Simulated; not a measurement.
**CdAu: course of a relaxation**

The calculation used DFT PBE, scalar-relativistic, plane waves, PAW. (420 eV cutoff, 14×14×14 k-mesh, Gaussian smearing of 0.10 eV, no spin polarisation)

What was changed: relaxed at 40 GPa.

Spin–orbit coupling is left out, which can shift energies with elements as heavy as these.

Other phases may be more stable at this pressure.

Input:

```yaml
crystal:
  lattice:
    - [3.1439539545, 0.0, 0.0]
    - [0.0, 3.1439539545, 0.0]
    - [0.0, 0.0, 3.1439539545]
  atoms:
    - { symbol: Cd, position: [0.5, 0.5, 0.5] }
    - { symbol: Au, position: [0.0, 0.0, 0.0] }
basis:
  ecutwfc: 420
kpoints:
  mp_grid: { grid: [14, 14, 14] }
hamiltonian:
  xc: pbe
scf:
  occupations: { method: gaussian, width: 0.1 }
output:
  forces: true
  stress: true
  eigenvalues: true
relax:
  adjacent_minimum: "off"
  f_tol: 0.008
  max_steps: 50
  cell: { stress_tol: 0.08, p_target: 40.0 }
```

F is the free energy. Steps run on the plane waves of an earlier cell, but the last one, and at times one on the way, on a freshly chosen basis, so a repeated geometry can differ a little in energy. The relaxation lowers the enthalpy F + PV at the target pressure, so F itself can rise.

Steps:

```csv
step,F − F(1) (eV),largest force component (eV/Å),V (Å³/atom),P (GPa)
1,0.0000,0.000,15.538,38.96
2,0.0930,0.000,15.354,42.42
3,0.0274,0.000,15.482,39.98
4,0.0275,0.000,15.482,39.99
```

Relaxed structure:

```yaml
crystal:
  lattice:
    - [3.14019, 0.00000, 0.00000]
    - [0.00000, 3.14019, 0.00000]
    - [0.00000, 0.00000, 3.14019]
  atoms:
    - { symbol: Cd, position: [0.50000, 0.50000, 0.50000] }
    - { symbol: Au, position: [0.00000, 0.00000, 0.00000] }
```

The structure is cubic, space group Pm-3m (No. 221). The conventional cell has a = 3.140 Å, b = 3.140 Å, c = 3.140 Å, α = 90.00°, β = 90.00°, γ = 90.00°. Around Cd (site symmetry m-3m) lie 8 Au at 2.72 Å. Au (site symmetry m-3m) has 8 Cd at 2.72 Å as nearest neighbours.

The run converged. The run took of the order of 21 core-seconds.